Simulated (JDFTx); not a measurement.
The system is AgI.

```
I Ag
1.0
     0.00000    3.08450    3.08450
     3.08450    0.00000    3.08450
     3.08450    3.08450    0.00000
I Ag
1 1
Direct
  0.50000 0.50000 0.50000
  0.00000 0.00000 0.00000
```

Measurements of this composition are mostly on another form, of space group No. 229.

```yaml
Program: JDFTx 1.7.0 (patched build)
Task: single point
Functional: PBE
Potentials_or_basis: PseudoDojo-SR-PBE-0.5-standard
Cutoff: 1116 eV
Density_cutoff: 4463 eV
k_mesh: 8 × 8 × 8
Occupations: fermi-dirac, width 0.05 eV
Spin: no spin polarisation
```

On this cell: pressure -0.2 GPa; largest force zero by symmetry; band gap on the k mesh 0.74 eV, indirect (least direct gap 2.25 eV).

The same run follows on a disturbed copy (atoms moved at random, drawn with an rms of 0.05 Å):

```
CELL_PARAMETERS angstrom
0.00000 3.08450 3.08450
3.08450 0.00000 3.08450
3.08450 3.08450 0.00000
ATOMIC_POSITIONS crystal
I 0.49025 0.50137 0.50431
Ag 0.01585 0.99614 0.99429
```

Task: What does the disturbed cell give?

Result: The energy moves by +0.9 meV/atom; pressure -0.2 GPa; largest force 0.042 eV/Å; band gap on the k mesh 0.74 eV, indirect (least direct gap 2.23 eV).

Forces on the atoms (eV/Å):
```
I   -0.021  0.021  0.029
Ag   0.021 -0.022 -0.028
```

Caveats: the empty levels aren't tightly converged; spin-orbit coupling is left out, which moves the levels of the heavy elements; forces may be off by hundredths of an eV/Å (some runs).

A k mesh can miss the band edges.

Timing: of two timed runs behind this (PBE single point; inputs of 2 atoms), the shorter took 2.9 min of wall time and the longer 25 min, on one thread of Arm Neoverse V1. Launch command: `jdftx -c 1 -i AgI.in -o AgI.out`. The hosts were shared with other jobs.
